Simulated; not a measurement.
## BiPO₄, one structure, two calculations

Cell: an entry of the Crystallography Open Database (COD; perhaps a calculated or model structure), ions relaxed with PBE at fixed cell.

Space group P2_1/m (No. 11); a = 4.7023, b = 7.0674, c = 4.8807 Å, β = 96.30°.

| site | Wyckoff | site symmetry | x | y | z |
| --- | --- | --- | --- | --- | --- |
| Bi | 2e | m | 0.1575 | 0.7500 | 0.1361 |
| P | 2e | m | 0.3205 | 0.2500 | 0.3703 |
| O5 | 2e | m | 0.2595 | 0.2500 | 0.6777 |
| O7 | 2e | m | 0.3508 | 0.7500 | 0.6221 |
| O9 | 4f | 1 | 0.1807 | 0.4211 | 0.2063 |

One atom of each set is listed.

First run. Level of theory: DFT, PBE, plane waves and PAW, scalar-relativistic, 420 eV cutoff, Γ-centred 5×3×5 k-points, Fermi–Dirac smearing 0.02 eV.

```csv
site,V_zz (10²¹ V/m²),η
Bi,-10.00,0.40
P,-1.33,0.34
O5,9.10,0.72
O7,7.58,0.88
O9,9.02,0.53
```

Second run. The same atoms and settings, except that the functional is r2SCAN and the cutoff is 500 eV.

Q: Given the first result, estimate the second.

A: 

```csv
site,V_zz,η,change of V_zz
Bi,-11.72,0.36,-1.72
P,-1.44,0.37,-0.11
O5,9.23,0.68,+0.13
O7,7.77,0.80,+0.19
O9,9.15,0.49,+0.13
```

The largest change of V_zz is on Bi, from -10.00 to -11.72. In per cent, |V_zz| changes by +17 on Bi, +8 on P, +1 to +3 on O (all sites that start above 0.5).

Spin–orbit coupling is left out, which by the program's warning shifts gradients at and beside heavy atoms such as Bi by some per cent, and by up to a factor of two.
For the first run: At this cell the principal stresses reach 5 GPa in size with PBE, which can matter for small gradients.
For the second run: The largest force is 0.6 eV/Å, so the atoms aren't at the calculated equilibrium and relaxing them would move these values.

Of two timed runs behind this (inputs of 12 atoms), the shorter needed 52 s of wall time and the longer 83 s, on one thread of Arm Neoverse V1. Launch command: `dft run input.yaml --threads 1 --pin off --max-ram 2560MiB --backend cpu --events-out ev --progress --plain --runs-dir out`. The hosts were shared, so the times are rough. The program was a development build.
